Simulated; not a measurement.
# NiO2 (P-3m1): notebook, part 2 of 3

## 3. Band structure, PBE, collinear spin, ferromagnetic start

The input, input.yaml:

```yaml
crystal:
  lattice:
    - [2.798781865, 0.0, 0.0]
    - [-1.3993909325, 2.4238161948, 0.0]
    - [0.0, 0.0, 4.618273]
  atoms:
    - { symbol: Ni, position: [0.0, 0.0, 0.5], spin: 1.0 }
    - { symbol: O, position: [0.3333333333, 0.6666666667, 0.293961] }
    - { symbol: O, position: [0.6666666667, 0.3333333333, 0.706039] }
hamiltonian:
  xc: pbe
  pseudopotentials: { kind: paw }
magnetization:
  spin_polarized: true
kpoints:
  mp_grid: { grid: [8, 8, 5] }
  band_path:
    path:
      - [[0.0, 0.0, 0.0], [0.5, 0.0, 0.0], [0.3333333333, 0.3333333333, 0.0], [0.0, 0.0, 0.0], [0.0, 0.0, 0.5], [0.5, 0.0, 0.5], [0.3333333333, 0.3333333333, 0.5], [0.0, 0.0, 0.5]]
      - [[0.5, 0.0, 0.5], [0.5, 0.0, 0.0]]
      - [[0.3333333333, 0.3333333333, 0.0], [0.3333333333, 0.3333333333, 0.5]]
    npoints: 14
scf:
  occupations: { method: fermi_dirac, width: 0.05 }
  n_extra_bands: 7
output:
  forces: true
  stress: true
  eigenvalues: true
  fatbands: false
  write_density: true
  write_potential: true
  elf: true
  volumetric_format: npy
```

Potentials or basis: built-in PAW.

Command:

```bash
$ dft run input.yaml --threads 2 --pin off --max-ram 5632MiB --backend cpu --events-out ev --progress --plain --runs-dir out
```

Log:

```text
Warning: RAYON_NUM_THREADS=2 ignored (pool sized by the plan → 2); use --threads N
scf.n_extra_bands = 7 over 15 filled bands (N_el = 30.0): the run solves 22 bands
Engine: dft, aarch64-unknown-linux-gnu
Pseudopotentials: kind: paw
Pseudopotential: Ni, paw, valence charge 18, recommended cutoff 420 eV (normal), Ni.paw
Pseudopotential: O, paw, valence charge 6, recommended cutoff 420 eV (normal), O.paw
Functional definition: PBE
  parameter kappa = 0.804
  parameter beta = 0.06672455060314922
  exchange = pbe_x(kappa = kappa, mu = beta*pi^2/3)
  correlation = pbe_c(beta = beta)
Crystal: 3 atoms, lattice volume = 31.329 Å³
Basis set: ecut = 420 eV, 603 PW (Γ), exchange–correlation on 40×40×64 points (8 copies of the dense FFT grid, shifted against one another)
Bands: 22, of which v1, the nominal top of the filled ones, is band 15 counted from 1 (14 counted from 0)
Symmetry: 12 space group operations
Space group: P-3m1 (ITA 164), of the structure as read, at distance tolerance 3.2e-5 Å
Magnetic group: BNS 164.85 (UNI 1315), of the structure as read, at distance tolerance 3.2e-5 Å
k-points: 40 of 320
Non-local potential: Ni, projectors of the file, l = 0: 3, l = 1: 2, l = 2: 3, l = 3: 1
Non-local potential: O, projectors of the file, l = 0: 2, l = 1: 2, l = 2: 1
PAW form: soft (Blöchl's): semilocal exchange-correlation on the pseudo side does not see the compensation charge
PAW one-centre angular grid: Ni, 590 points (default); XC on 64 Gauss nodes
PAW one-centre angular grid: O, 110 points (default); XC on 64 Gauss nodes
Initial density: superposition of atomic densities (chi_scale 0.1, normalization cell, long waves kept (reshape's long-wave potential 0.19 eV rms))
Starting moments: Σ|m| = 1 μB on 1 of 3 sites
Initial wavefunctions: pseudopotential atomic-orbital guess
Functional: x = pbe(κ = 0.804, μ = 0.2195149727645171), c = pbe(β = 0.06672455060314922)
SCF iter   1: F=—  HF=-6970.988714 eV  |F-HF|=—  |Δ(HF+E_count)|=         —  Δρ=1.64e-1 (↑4.94e-2 ↓1.64e-1)  dr2=8.30e0  dr2_m=1.82e0  M=0.000 μB ∫|m|=0.107 μB  β_m=0.30  ethr=3.10e-3  ⟨swp⟩=5.5  Hψ=7676  notcnv=0  defer=5
Mixer restart at iter 1: flushing history
preconditioner: auto → none  [insulator: Δε(μ)=0.864 eV  Ē_g=16.814 eV  σ=0.050 eV  W_gap=1.00  n_scr=8 (ndim 8)  ℏωp=31.1 eV  f_vac=0.147  D(μ)=0.00/eV (n_scr^D=0)  ε∞_Penn≈4.4]
SCF iter   2: F=—  HF=-6972.716218 eV  |F-HF|=—  |Δ(HF+E_count)|=    1.73e0  Δρ=1.26e-1 (↑1.26e-1 ↓5.10e-2)  dr2=3.65e0  dr2_m=9.53e-1  M=0.000 μB ∫|m|=0.073 μB  β_m=0.27  ethr=3.10e-3  ⟨swp⟩=3.9  Hψ=4642  notcnv=0  defer=111
SCF iter   3: F=—  HF=-6971.426701 eV  |F-HF|=—  |Δ(HF+E_count)|=    1.29e0  Δρ=6.45e-2 (↑4.43e-2 ↓6.45e-2)  dr2=4.27e-1  dr2_m=6.39e-1  M=0.000 μB ∫|m|=0.075 μB  β_m=0.35  ethr=3.10e-3  ⟨swp⟩=3.1  Hψ=3737  notcnv=0  defer=105
SCF iter   4: F=—  HF=-6971.676461 eV  |F-HF|=—  |Δ(HF+E_count)|=   2.50e-1  Δρ=2.34e-2 (↑1.46e-2 ↓2.34e-2)  dr2=5.46e-2  dr2_m=8.51e-2  M=0.000 μB ∫|m|=0.040 μB  β_m=0.43  ethr=1.42e-3  ⟨swp⟩=2.1  Hψ=2767  notcnv=0  defer=111
SCF iter   5: F=—  HF=-6971.738047 eV  |F-HF|=—  |Δ(HF+E_count)|=   6.16e-2  Δρ=3.12e-3 (↑2.72e-3 ↓3.12e-3)  dr2=3.84e-4  dr2_m=2.30e-3  M=0.000 μB ∫|m|=0.017 μB  β_m=0.68  ethr=1.82e-4  ⟨swp⟩=2.5  Hψ=2957  notcnv=0  defer=111
SCF iter   6: F=—  HF=-6971.741839 eV  |F-HF|=—  |Δ(HF+E_count)|=   3.79e-3  Δρ=1.55e-3 (↑8.74e-4 ↓1.55e-3)  dr2=1.12e-3  dr2_m=4.49e-5  M=-0.000 μB ∫|m|=0.005 μB  β_m=0.66  ethr=1.28e-6  ⟨swp⟩=2.1  Hψ=3196  notcnv=0  defer=104
SCF iter   7: F=—  HF=-6971.741737 eV  |F-HF|=—  |Δ(HF+E_count)|=   1.02e-4  Δρ=4.33e-4 (↑1.78e-4 ↓4.33e-4)  dr2=7.78e-5  dr2_m=6.88e-6  M=-0.000 μB ∫|m|=0.003 μB  β_m=0.80  ethr=1.28e-6  ⟨swp⟩=2.1  Hψ=2504  notcnv=0  defer=104
SCF iter   8: F=—  HF=-6971.741755 eV  |F-HF|=—  |Δ(HF+E_count)|=   1.75e-5  Δρ=1.29e-4 (↑8.62e-5 ↓1.29e-4)  dr2=4.85e-6  dr2_m=1.01e-6  M=-0.000 μB ∫|m|=0.001 μB  β_m=0.76  ethr=2.59e-7  ⟨swp⟩=1.5  Hψ=2120  notcnv=0  defer=104
SCF iter   9: F=—  HF=-6971.741753 eV  |F-HF|=—  |Δ(HF+E_count)|=   1.81e-6  Δρ=6.03e-5 (↑6.03e-5 ↓3.24e-5)  dr2=2.06e-6  dr2_m=9.93e-8  M=-0.000 μB ∫|m|=0.000 μB  β_m=0.88  ethr=1.62e-8  ⟨swp⟩=2.1  Hψ=2815  notcnv=0  defer=104
SCF iter  10: F=—  HF=-6971.741753 eV  |F-HF|=—  |Δ(HF+E_count)|=   5.34e-7  Δρ=3.18e-5 (↑3.18e-5 ↓1.85e-5)  dr2=5.75e-7  dr2_m=1.44e-8  M=-0.000 μB ∫|m|=0.000 μB  β_m=0.77  ethr=6.86e-9  ⟨swp⟩=1.5  Hψ=1912  notcnv=0  defer=104
SCF iter  11: F=—  HF=-6971.741753 eV  |F-HF|=—  |Δ(HF+E_count)|=   3.38e-8  Δρ=2.36e-5 (↑2.07e-5 ↓2.36e-5)  dr2=4.59e-7  dr2_m=6.58e-10  M=-0.000 μB ∫|m|=0.000 μB  β_m=0.56  ethr=1.92e-9  ⟨swp⟩=2.2  Hψ=2490  notcnv=0  defer=104
SCF iter  12: F=—  HF=-6971.741753 eV  |F-HF|=—  |Δ(HF+E_count)|=   4.19e-8  Δρ=1.10e-5 (↑9.40e-6 ↓1.10e-5)  dr2=9.58e-8  dr2_m=1.93e-10  M=-0.000 μB ∫|m|=0.000 μB  β_m=0.78  ethr=1.53e-9  ⟨swp⟩=1.0  Hψ=1760  notcnv=0  defer=104
SCF iter  13: F=-6971.741753 eV  HF=-6971.741753 eV  |F-HF|=1.42e-8  |Δ(HF+E_count)|=   9.83e-9  Δρ=4.06e-6 (↑3.76e-6 ↓4.06e-6)  dr2=1.47e-8  dr2_m=8.69e-12  M=0.000 μB ∫|m|=0.000 μB  ethr=3.19e-10  ⟨swp⟩=12.2  Hψ=11218  notcnv=0
SCF 1 converged in 13 iterations: F = -6971.741753 eV  dr2 = 1.47e-8
WARN: the starting moments were not kept: the SCF closed with an absolute magnetisation of 3.5e-6 μB, where they sum to 1 μB in size (1 site). That is at most 0.1 of that sum. Measured as dr2_m measures the in/out step, that magnetisation stands 9.4e-12 eV from none, at or under the dr2_threshold of 1.0e-7 eV: it is no larger than a step whose dr2_m would equal this threshold. The system may hold no moment; this SCF shows only that its start led to no more than that. To try another start: raise the starting moments (crystal.atoms[].spin, magnetization.per_species, magnetization.initial_magnetization, or on a non-collinear deck that types none of these the spinor_matrix: blocks that start its atoms; where the total moment is fixed, keep their sum and leave initial_magnetization as it is; typed ones take the place of any that the run laid by itself, positive ones on a crystal's lanthanoids without a Hubbard term where scf.initial_density.shell_occupations: [] is typed) or, if the notice of its spin-set hold's release reads "site moments contracting" or "site moments show no strong build", lengthen the hold (scf.mixing.spin_hold: { on: { confirm: 4 } }). Each may lead to a state that holds a moment. A second SCF, from the converged charge density, with the starting moments and any scf.initial_density.shell_occupations laid on it anew, would have followed, and was not run: the deck does not ask for one (magnetization.retry_lost_moments is false, the default). To let it run, set magnetization.retry_lost_moments: true and run the deck again, where that key's refused combinations let it; where memory then withholds it, that run's warning says so.
NSCF: frozen V_eff on 129 k-points
SCF converged after 13 iterations
Magnetization: 0.0000 μB (15.0000 up, 15.0000 down)
Absolute magnetization: 0.0000 μB (∫|ρ↑−ρ↓|, with the PAW one-centre terms)
Spin contamination: 0.0000 ħ² per cell (⟨S²⟩ above its minimum at these occupations)
Per-site moments (μB) at R_I (Å): [(1.4451398418733246e-6, 0.7735333730568066), (-8.315666443333862e-7, 0.7735333730568067), (-8.315666443321789e-7, 0.7735333730568066)]
Free energy (F): -6971.741753 eV
Harris-Foulkes:  -6971.741753 eV  (|F-HF|=1.42e-8)
Internal energy: -6971.741750 eV  (E = F + TS)
E sigma→0 (E₀):  -6971.741752 eV
Entropy (-TS):   -0.000003 eV (-0.001 meV/atom)
Fermi energy:    7.799130 eV
--- Per-component energies (eV) ---
  E_band       = -503.215044
  E_kinetic    = 623.676730
  E_local      = -6058.342525  (includes V_loc(G=0)·N_el)
  E_nonlocal   = 722.069799
  E_hartree    = 2540.391364
  E_xc         = -231.082683
  E_vxc        = -295.957736  (∫ρ·V_xc dr)
  E_paw        = -1934.124607  (= ΣΔE_a)
  E_vpaw       = -575.440528  (= ΣTr[D̂ρ^β])
  E_aug_tail   = 0.004746  (compensation charges beyond the density's cutoff)
  E_ewald      = -2634.334574
  E_smearing   = -0.000003  (= −TS)
  E_closure    = 0.000000  (closes the sum)
  Σ components = -6971.741753   (vs F -6971.741753, Δ=0.00e0)
--- Forces (eV/Å), atoms counted from 1 ---
  atom   1  Ni     0.00000000     0.00000000     0.00000000
  atom   2  O     -0.00000000     0.00000000     0.04126329
  atom   3  O      0.00000000     0.00000000    -0.04126329
  max |Σ_I F_I| component: 4.63e-18 eV/Å
--- Stress (GPa, compression-positive) ---
        3.615386       0.000000      -0.000000
        0.000000       3.615386       0.000000
        0.000000       0.000000       1.338292
  P = ⅓ Tr σ = 2.8564 GPa (28.564 kbar)
--- Band table (eV; the first three rows and the last of 80) ---
  k-point 0 ↑: bands = ["-96.9177", "-57.3439", "-57.3439", "-57.0856", "-12.3006", "-9.8833", "1.5014", "1.8559", "1.8559", "5.1719", "5.1719", "6.2395", "6.2395", "6.5677", "6.8624", "9.5142", "9.5142", "14.9937", "18.4347", "22.2302", "27.1402", "27.1402"]
  k-point 1 ↑: bands = ["-96.9177", "-57.3439", "-57.3439", "-57.0856", "-12.2640", "-9.9486", "1.7105", "1.8589", "1.8589", "5.1709", "5.1709", "6.0545", "6.2264", "6.2264", "7.0597", "9.5279", "9.5279", "15.4624", "18.3002", "21.9675", "27.1398", "27.1398"]
  k-point 2 ↑: bands = ["-96.9177", "-57.3439", "-57.3439", "-57.0856", "-12.2006", "-10.0575", "1.8641", "1.8641", "2.1148", "5.1694", "5.1694", "5.3969", "6.2057", "6.2057", "7.1587", "9.5508", "9.5508", "16.5643", "17.6995", "21.5882", "27.1496", "27.1496"]
  k-point 39 ↓: bands = ["-96.9127", "-57.3851", "-57.3716", "-57.0776", "-10.2960", "-10.2308", "1.3963", "1.7497", "2.7046", "3.6696", "3.8709", "4.6458", "5.5375", "6.2989", "6.5501", "8.8938", "8.9574", "20.6986", "21.6650", "22.5474", "23.3836", "23.6135"]
```

Wall time 5 s (2 threads of Arm Neoverse V1, shared host); peak memory 0.32 GiB.

What came out:

```
Free energy             : -6971.7418 eV
Pressure                : 2.9 GPa
Largest force           : 0.041 eV/Å
Band gap on the k mesh  : 1.02 eV, indirect (least direct gap 1.25 eV)
Band gap along the path : 1.11 eV, indirect (least direct gap 1.37 eV)
Net moment              : 0.00 μB per cell
Absolute moment         : 0.00 μB per cell
```

Forces on the atoms (eV/Å):
```
Ni   0.000  0.000  0.000
O    0.000  0.000  0.041
O    0.000  0.000 -0.041
```

Stress tensor (GPa, compression positive):
```
3.62 0.00 0.00
0.00 3.62 0.00
0.00 0.00 1.34
```

Levels at the corners of the path, in eV from the valence-band top:
Spin up:
```tsv
point	band 11	band 12	band 13	band 14	band 15	band 16	band 17	band 18	band 19	band 20
Γ	-2.12	-1.05	-1.05	-0.72	-0.43	2.22	2.22	7.70	11.14	14.94
M	-2.74	-2.16	-1.74	-1.65	-1.02	1.60	2.18	12.53	13.37	14.16
K	-3.45	-2.70	-1.81	-0.74	-0.74	1.36	1.36	14.05	14.94	14.94
Γ	-2.12	-1.05	-1.05	-0.72	-0.43	2.22	2.22	7.70	11.14	14.94
A	-2.12	-2.01	-1.09	-1.09	-0.12	2.26	2.26	9.79	9.97	14.24
L	-2.65	-1.74	-1.68	-1.56	-1.10	1.61	2.09	11.83	12.90	14.97
H	-3.36	-2.96	-1.80	-0.84	-0.84	1.64	1.64	13.73	14.76	15.77
A	-2.12	-2.01	-1.09	-1.09	-0.12	2.26	2.26	9.79	9.97	14.24
L	-2.65	-1.74	-1.68	-1.56	-1.10	1.61	2.09	11.83	12.90	14.97
M	-2.74	-2.16	-1.74	-1.65	-1.02	1.60	2.18	12.53	13.37	14.16
K	-3.45	-2.70	-1.81	-0.74	-0.74	1.36	1.36	14.05	14.94	14.94
H	-3.36	-2.96	-1.80	-0.84	-0.84	1.64	1.64	13.73	14.76	15.77
```
Spin down:
| point | band 11 | band 12 | band 13 | band 14 | band 15 | band 16 | band 17 | band 18 | band 19 | band 20 |
| --- | --- | --- | --- | --- | --- | --- | --- | --- | --- | --- |
| Γ | -2.12 | -1.05 | -1.05 | -0.72 | -0.43 | 2.22 | 2.22 | 7.70 | 11.14 | 14.94 |
| M | -2.74 | -2.16 | -1.74 | -1.65 | -1.02 | 1.60 | 2.18 | 12.53 | 13.37 | 14.16 |
| K | -3.45 | -2.70 | -1.81 | -0.74 | -0.74 | 1.36 | 1.36 | 14.05 | 14.94 | 14.94 |
| Γ | -2.12 | -1.05 | -1.05 | -0.72 | -0.43 | 2.22 | 2.22 | 7.70 | 11.14 | 14.94 |
| A | -2.12 | -2.01 | -1.09 | -1.09 | -0.12 | 2.26 | 2.26 | 9.79 | 9.97 | 14.24 |
| L | -2.65 | -1.74 | -1.68 | -1.56 | -1.10 | 1.61 | 2.09 | 11.83 | 12.90 | 14.97 |
| H | -3.36 | -2.96 | -1.80 | -0.84 | -0.84 | 1.64 | 1.64 | 13.73 | 14.76 | 15.77 |
| A | -2.12 | -2.01 | -1.09 | -1.09 | -0.12 | 2.26 | 2.26 | 9.79 | 9.97 | 14.24 |
| L | -2.65 | -1.74 | -1.68 | -1.56 | -1.10 | 1.61 | 2.09 | 11.83 | 12.90 | 14.97 |
| M | -2.74 | -2.16 | -1.74 | -1.65 | -1.02 | 1.60 | 2.18 | 12.53 | 13.37 | 14.16 |
| K | -3.45 | -2.70 | -1.81 | -0.74 | -0.74 | 1.36 | 1.36 | 14.05 | 14.94 | 14.94 |
| H | -3.36 | -2.96 | -1.80 | -0.84 | -0.84 | 1.64 | 1.64 | 13.73 | 14.76 | 15.77 |

Caveat: the pressure holds a Pulay correction of +0.9 GPa for the finite cutoff; the starting moments weren't kept.

(Continued in part 3 of 3.)
